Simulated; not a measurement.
Crystal: InSe.

```
CELL_PARAMETERS angstrom
2.00000 1.15470 8.44000
-2.00000 1.15470 8.44000
0.00000 -2.30940 8.44000
ATOMIC_POSITIONS crystal
In 0.88860 0.88860 0.88860
In 0.00000 0.00000 0.00000
Se 0.17190 0.17190 0.17190
Se 0.38350 0.38350 0.38350
```

* Program: an electronic-structure code
* Task: relaxation of cell and atoms
* Functional: RPBE
* Dispersion: D3(BJ)
* Potentials or basis: built-in PAW
* Cutoff: 420 eV (not typed: the program's choice for these potentials)
* k mesh: 8 × 8 × 8
* Occupations: fermi-dirac, width 0.05 eV
* Spin: no spin polarisation

At the start: volume 29.24 Å³/atom.

Problem. Where does the relaxation end?

Solution. It ends after 7 steps and the volume is 23.65 Å³/atom (-19.1 %); space group R3m (No. 160, to 0.05 Å).

The path:
```
step  energy change (eV)  largest force (eV/Å)  volume (Å³)
   1              0.0000                0.3892       116.95
   2             -0.2464                1.5000       101.96
   3             -0.4518                0.2368        93.50
   4             -0.4603                0.1067        93.94
   5             -0.4617                0.0261        94.55
   6             -0.4618                0.0045        94.61
   7             -0.4574                0.0047        94.61
```

Final structure:
```yaml
crystal:
  lattice:
    - [1.86962, 1.07942, 7.81336]
    - [-1.86962, 1.07942, 7.81336]
    - [0.00000, -2.15885, 7.81336]
  atoms:
    - { symbol: In, position: [0.88663, 0.88663, 0.88663] }
    - { symbol: In, position: [0.00185, 0.00185, 0.00185] }
    - { symbol: Se, position: [0.16003, 0.16003, 0.16003] }
    - { symbol: Se, position: [0.39550, 0.39550, 0.39550] }
```

Caveat: the volume moved by over 15 %; the plane-wave basis is chosen anew once the cell has moved, so the energies of steps on either side of that aren't comparable; the volume moved by -19 % from the deposited cell, more than functionals usually miss; the PAW data sets come from PBE, with cores solved anew for the run's functional, which leaves a small shift of forces and pressure.

Timing: the RPBE+D3(BJ) cell relaxation behind this (4 atoms in its input) took 71 s of wall time on 2 threads of Arm Neoverse V1, with a peak memory of 0.5 GiB. Command: `dft run input.yaml --threads 2 --pin off --max-ram 5120MiB --backend cpu --events-out ev --progress --plain --runs-dir out`. The host was shared, so the time is rough. The program was a development build.
